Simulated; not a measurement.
**How much do the gradients of NaBH₄ depend on the method?**

Cell: a computed structure from the Materials Project (it need not be an observed phase), taken as it stands.

Space group Pnma (No. 62); a = 8.6718, b = 5.1067, c = 6.1633 Å.

| site | Wyckoff | site symmetry | x | y | z |
| --- | --- | --- | --- | --- | --- |
| Na | 4c | .m. | 0.6514 | 0.2500 | 0.2434 |
| B | 4c | .m. | 0.7978 | 0.2500 | 0.8813 |
| H9 | 4c | .m. | 0.8604 | 0.2500 | 0.7033 |
| H13 | 4c | .m. | 0.8436 | 0.7500 | 0.3564 |
| H17 | 8d | 1 | 0.3376 | 0.0595 | 0.5105 |

One atom of each set is listed.

First run. Method: Kohn–Sham DFT, PBE, plane waves and PAW, scalar-relativistic, 420 eV cutoff, Γ-centred 4×6×5 k-points, Fermi–Dirac smearing 0.02 eV.

| site | V_zz (10²¹ V/m²) | η |
| --- | --- | --- |
| Na | 1.50 | 0.18 |
| B | 0.15 | 0.50 |
| H9 | 1.79 | 0.08 |
| H13 | 1.66 | 0.06 |
| H17 | 1.70 | 0.13 |

Second run. The same atoms and settings, except that the functional is r2SCAN and the cutoff is 500 eV.

(1) Given the first result, estimate the second.

## Answers

(1) 

```tsv
site	V_zz	η	change of V_zz
Na	1.56	0.16	+0.06
B	0.13	0.71	-0.02
H9	1.78	0.09	-0.01
H13	1.66	0.05	0.00
H17	1.69	0.14	-0.01
```

The largest change of V_zz is on Na, from 1.50 to 1.56. In per cent, |V_zz| changes by +4 on Na, 0 on H (all sites that start above 0.5). Where |V_zz| stays above 0.1, η moves most on B, from 0.50 to 0.71.

The lattice is static: at room temperature BH₄ may turn and average the couplings of its hydrogen.
For the second run: The largest force is 0.3 eV/Å, so the atoms aren't at the calculated equilibrium and relaxing them would move these values.

Cost: of two timed runs behind this (inputs of 24 atoms), the shorter took 40 s of wall time and the longer 79 s, on one thread of Arm Neoverse V2. Launch command: `dft run input.yaml --threads 1 --pin off --max-ram 2560MiB --backend cpu --events-out ev --progress --plain --runs-dir out`. The hosts were shared with other jobs. The program was a development build.
